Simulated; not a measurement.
**Turning moments in VPbO3**

We look at VPbO3: a measured crystal structure (space group P4mm, primitive cell doubled), with 10 atoms per cell. Sizeable forces remain on the atoms, so the positions aren't those of the computed minimum. Source: COD entry 4004041, which need not be the ambient phase.

```yaml
crystal:
  lattice:
    - [7.60658, 0.00000, 0.00000]
    - [0.00000, 3.80329, 0.00000]
    - [0.00000, 0.00000, 4.64989]
  atoms:
    - { symbol: Pb, position: [0.00000, 0.00000, 0.00000] }
    - { symbol: Pb, position: [0.50000, 0.00000, 0.00000] }
    - { symbol: V, position: [0.25000, 0.50000, 0.56770] }
    - { symbol: V, position: [0.75000, 0.50000, 0.56770] }
    - { symbol: O, position: [0.25000, 0.50000, 0.20870] }
    - { symbol: O, position: [0.75000, 0.50000, 0.20870] }
    - { symbol: O, position: [0.25000, 0.00000, 0.69190] }
    - { symbol: O, position: [0.75000, 0.00000, 0.69190] }
    - { symbol: O, position: [0.00000, 0.50000, 0.69190] }
    - { symbol: O, position: [0.50000, 0.50000, 0.69190] }
```

Numbers behind element symbols give the atom's place in this list.

The calculation used an electronic-structure code, DFT, PBE, PAW, plane waves, scalar-relativistic.

| Setting | Value |
| --- | --- |
| Plane-wave cutoff | 420 eV |
| k-point mesh | 2×3×3 (Γ-centred) |
| Occupations | Fermi–Dirac smearing, 0.03 eV |
| Valence electrons | 90 |

The total moment includes the space between the atomic spheres.

A semilocal functional without U tends to delocalise d and f electrons, and can give a metal where the real compound is an insulator. Gaps of semilocal functionals run low against measured ones.

The mesh is coarse, so energy differences (and at times their sign) aren't converged.

Spins are non-collinear (locally collinear form of the functional); moments are vectors (x, y, z) in μB. Without spin–orbit coupling a common rotation of all moments costs nothing, so only their relative directions matter.

With 8 runs in all, an end need not be the lowest state of the cell.

Command:
```sh
dft run input.yaml --threads 4 --pin off --max-ram 9216MiB --backend cpu --events-out ev --progress --plain --runs-dir out
```

Machine: 4 threads of AMD EPYC 9R45 96-Core Processor (Zen 5), with other jobs on the host.

A converged run took 5.6 to 99 s.

Problem. Start V3 (0.00, 0.00, 2.00), V4 (0.00, 0.00, 2.00); parallel moments along z. What happens?

Solution. It converges in 16 iterations: sizes V3 0.69, V4 0.69, O5 0.06, O6 0.06 μB (large moments parallel, small ones opposed), net moment 2.00 μB, a gap of 0.18 eV; 1.9 meV/atom above the lowest of 8 converged runs.

Problem. Start V3 (-0.90, -1.58, -0.83), V4 (0.75, -1.83, -0.27); moments in random directions, preconditioner LDOS. What happens?

Solution. It converges in 56 iterations: sizes V3 0.65, V4 0.65, O5 0.06, O6 0.06 μB (collinear, opposed), net moment 0.00 μB, a gap of 0.39 eV; the program warns that the starting moments weren't kept; none of the 8 converged runs lies measurably lower.
